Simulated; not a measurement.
**SCF settings and convergence: LaPt$_{2}$**

System: LaPt$_{2}$, a measured crystal structure (space group Fd-3m); the cell holds 6 atoms. Source: COD entry 2310886; it may be a high-temperature, high-pressure or metastable form.

```
CELL_PARAMETERS angstrom
0.00000 3.88700 3.88700
3.88700 0.00000 3.88700
3.88700 3.88700 0.00000
ATOMIC_POSITIONS crystal
La 0.50000 0.50000 0.50000
La 0.75000 0.75000 0.75000
Pt 0.12500 0.12500 0.12500
Pt 0.62500 0.12500 0.12500
Pt 0.12500 0.12500 0.62500
Pt 0.12500 0.62500 0.12500
```

Site labels below count the atoms in this order, from 1.

Level of theory: DFT, PBE, PAW, plane waves, scalar-relativistic (development build ahead of 0.2.0).

| Setting | Value |
| --- | --- |
| Plane-wave cutoff | 420 eV |
| k-point mesh | 6×6×6 (Γ-centred) |
| Occupations | Fermi–Dirac smearing, 0.05 eV |
| Valence electrons | 94 |
| Spin | off |

The starting density is a sum of atomic densities corrected by a trained network, so it is already close to self-consistency.

Launched as:
```sh
dft run input.yaml --threads 2 --pin off --max-ram 5120MiB --backend cpu --events-out ev --progress --plain --runs-dir out
```

Machine: 2 threads of Arm Neoverse V2, on a shared host.

One run per row. The search for lower states is off throughout, and rows that name a mixer don't switch to direct minimisation unless they say so. “A, then B” is a new run with the settings A changed by B. Counts include iterations that the program adds to test a close or to solve more bands, and some failed runs stop two short of their limit.

```csv
settings,iteration limit,outcome,wall time (s),result against the default run
default SCF settings,default,converged in 8 iterations,4,reference
2 bands beyond the filled ones,100,converged in 7 iterations,3.1,the same free energy
cutoff 30 eV,100,input refused,0.05,"inconsistent input (basis.ecutwfc, kpoints): the smallest per-k basis holds n_pw = 40 plane waves (k-point 3, counted from 0 among those solved) but the deck needs at least 48 band(s) per channel, [...]"
"Gaussian smearing, width 0.3 eV",100,converged in 8 iterations,2.9,"free energy shifted by -7.5 meV/atom, zero-width estimate shifted by +0.5 meV/atom, pressure 5.3 GPa against 5.2"
direct minimisation,150,converged in 5 iterations,11,the same free energy
"Gaussian smearing, width 0.8 eV",100,converged in 7 iterations,3,"free energy shifted by -82.3 meV/atom, zero-width estimate shifted by +11.0 meV/atom, so these numbers say nothing of the material, pressure 6.1 GPa against 5.2"
"Fermi–Dirac width 0.0005 eV, no switch to direct minimisation",100,converged in 7 iterations,2.8,"free energy shifted by +2.4 meV/atom, zero-width estimate shifted by +0.7 meV/atom, pressure 5.1 GPa against 5.2"
0 bands beyond the filled ones,100,input refused,0.05,"inconsistent input (scf.n_extra_bands, scf.occupations.method): n_bands = 47 leaves no empty band above the 47 bands per channel that the deck's 94 electrons occupy, [...]"
"0 bands beyond the filled ones, then 12 bands beyond the filled ones",100,converged in 7 iterations,2.8,the same free energy
tetrahedron occupations,100,converged in 7 iterations,2.8,"free energy shifted by +1.8 meV/atom, zero-width estimate unchanged"
```

With the default settings (MSR1 mixing, preconditioner Kerker) the run converges, with no gap on the k-mesh. At the default threshold and band count the same state takes 5 iterations at best (“direct minimisation”) and 8 at worst (“default SCF settings”). 2 of 10 runs gave no result.
